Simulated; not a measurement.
# How much do the gradients of NaInGe2O6 depend on the method?

Cell: a measured structure from the Crystallography Open Database (COD), ions relaxed with PBE at fixed cell.

Space group C2/c (No. 15); a = 10.2215, b = 9.1814, c = 5.5931 Å, β = 107.13°.

| site | Wyckoff | site symmetry | x | y | z |
| --- | --- | --- | --- | --- | --- |
| Na | 4e | 2 | 0.5000 | 0.8055 | 0.7500 |
| In | 4e | 2 | 0.5000 | 0.3978 | 0.7500 |
| Ge | 8f | 1 | 0.2924 | 0.0911 | 0.7454 |
| O9 | 8f | 1 | 0.3568 | 0.2623 | 0.8445 |
| O13 | 8f | 1 | 0.1119 | 0.0840 | 0.6447 |
| O17 | 8f | 1 | 0.3634 | 0.0283 | 0.5071 |

One atom of each set is listed; the run and its k-mesh use a cell of 20 atoms with edges of 6.87, 6.87, 5.59 Å.

First run. All values are calculated (DFT, PBE, plane waves and PAW, scalar-relativistic, 420 eV cutoff, Γ-centred 4×4×4 k-points, Fermi–Dirac smearing 0.02 eV), not measured.

| site | V_zz (10²¹ V/m²) | η |
| --- | --- | --- |
| Na | 1.05 | 0.73 |
| In | -2.75 | 0.06 |
| Ge | -7.11 | 0.30 |
| O9 | 10.92 | 0.39 |
| O13 | 8.98 | 0.74 |
| O17 | 11.60 | 0.57 |

Second run. The same atoms and settings, except that the functional is r2SCAN and the cutoff is 500 eV.

**Question.** What does the second run give?

**Answer.** 

| site | V_zz | η | change of V_zz |
| --- | --- | --- | --- |
| Na | 1.10 | 0.74 | +0.05 |
| In | -2.92 | 0.04 | -0.17 |
| Ge | -7.33 | 0.32 | -0.22 |
| O9 | 10.79 | 0.38 | -0.13 |
| O13 | 9.02 | 0.72 | +0.04 |
| O17 | 11.59 | 0.58 | -0.01 |

The largest change of V_zz is on Ge, from -7.11 to -7.33. In per cent, |V_zz| changes by +5 on Na, +6 on In, +3 on Ge, -1 to 0 on O (all sites that start above 0.5).

Without spin–orbit coupling (the program notes it for In) the gradients can shift by some per cent, and by up to a factor of two, as the program warns.
For the first run: At this cell the principal stresses reach 5 GPa in size with PBE, which can matter for small gradients.
For the second run: The largest force is 0.4 eV/Å, so the atoms aren't at the calculated equilibrium and relaxing them would move these values.

Of two timed runs behind this (inputs of 20 atoms), the shorter took 2 min of wall time and the longer 6.1 min, on one thread of Arm Neoverse V2. Launch command: `dft run input.yaml --threads 1 --pin off --max-ram 3072MiB --backend cpu --events-out ev --progress --plain --runs-dir out`. The hosts were shared with other jobs. The program was a development build.
